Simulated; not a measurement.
# C and its substituted relatives

Level of theory: DFT PBE+D3(BJ), scalar-relativistic, plane waves, PAW. Settings: 420 eV cutoff, 18×18×2 k-mesh, Gaussian smearing of 0.10 eV, no spin polarisation.

The relaxed crystal:

```xyz
4
Lattice="2.4653 0.0000 0.0000 -1.2326 2.1350 0.0000 0.0000 0.0000 23.9223" Properties=species:S:1:pos:R:3 pbc="T T T"
C     0.0000    0.0000   13.6634
C     0.0000    0.0000   10.2589
C     0.0000    1.4233   10.2584
C     1.2326    0.7117   13.6638
```

Each substitution replaces an element on all its sites; cell and atoms are then relaxed within the symmetry of the start. The crystals needn't be the stable forms of their compositions. Mesh and smearing follow each crystal's size and gap, and all runs are without spin polarisation.

Energies of formation count from the elements' standard states in the same functional (gases as molecules, bromine and mercury as crystals, carbon as graphite, phosphorus as black phosphorus), at zero temperature and without zero-point motion.

Spin-orbit coupling is left out, which matters for the bands and energies of heavy elements.

Rank these by volume per atom, smallest first.
A. C (the start)
B. Sn (C→Sn)
C. Pb (C→Pb)
D. Ge (C→Ge)
E. Si (C→Si)

A (31.48 Å³), D (69.02 Å³), E (89.15 Å³), C (100.97 Å³), B (151.34 Å³).

Rank them by formation energy in this structure, most negative first.
A. Pb (C→Pb)
B. Ge (C→Ge)
C. Si (C→Si)
D. C (the start)
E. Sn (C→Sn)

D (0.030 eV/atom), A (0.203 eV/atom), E (0.389 eV/atom), B (0.442 eV/atom), C (0.567 eV/atom).

Run times: 5 of the runs behind this (PBE+D3(BJ) cell relaxation; inputs of 4 atoms) took 45 s to 1.8 min of wall time each (median 95 s), on one thread of Arm Neoverse V1 or Arm Neoverse V2. Launch command: `dft run input.yaml --threads 1 --pin off --max-ram 2560MiB --backend cpu --events-out ev --progress --plain --runs-dir out`. The hosts were shared with other jobs. The program was a development build.
